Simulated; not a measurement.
## LuAs under changes of volume

One of the cells (22.863 Å³/atom); the others are scaled copies at fixed shape and fractional positions:

```
Lu As
1.0
     0.00000    2.83819    2.83819
     2.83819    0.00000    2.83819
     2.83819    2.83819    0.00000
Lu As
1 1
Cartesian
  2.8382 2.8382 2.8382
  0.0000 0.0000 0.0000
```

The cell is a database's computed one.

```yaml
Program: an electronic-structure code
Functional: PBE
Potentials_or_basis: all-electron LAPW, scalar-relativistic
Cutoff: 265 eV (chosen from the basis error)
Basis_error_allowed: 0.0005 eV/atom
k_mesh: 8 × 8 × 8
Occupations: fermi-dirac, width 0.05 eV
Spin: no spin polarisation
```

| volume (Å³/atom) | energy over the lowest point (meV/atom) | pressure (GPa) |
| --- | --- | --- |
| 21.491 | 31.13 | 6.7 |
| 21.948 | 15.21 | 4.5 |
| 22.405 | 5.07 | 2.6 |
| 22.863 | ? | ? |
| 23.320 | 0.00 | -0.7 |
| 23.777 | 4.13 | -2.1 |
| 24.234 | 12.10 | -3.4 |

Task: What does the run at 22.863 Å³/atom give?

Result: Energy over the lowest point 0.16 meV/atom; pressure 0.9 GPa.

Worked out: A Birch-Murnaghan fit of order 3 (a polynomial in V^(-2/3)) to the other rows has its minimum at 23.11 Å³/atom with B0 = V·E''(V) = 79 GPa and B' = 4.1. It gives 0.17 meV/atom at 22.863 Å³/atom, against the run's 0.16, and -dE/dV = 0.9 GPa, against 0.9.

Energies are extrapolated to zero smearing.

The runs don't all hold the same shells in valence.

Timing: 7 timed runs behind this (PBE single point; inputs of 2 atoms) took 7.2 to 11 s of wall time each (median 8.2 s), on one thread of Intel Xeon 6975P-C (Granite Rapids). Launch command: `dft run input.yaml --threads 1 --pin off --max-ram 3072MiB --backend cpu --events-out ev --progress --plain --runs-dir out`. The hosts were shared, and the program was a development build.
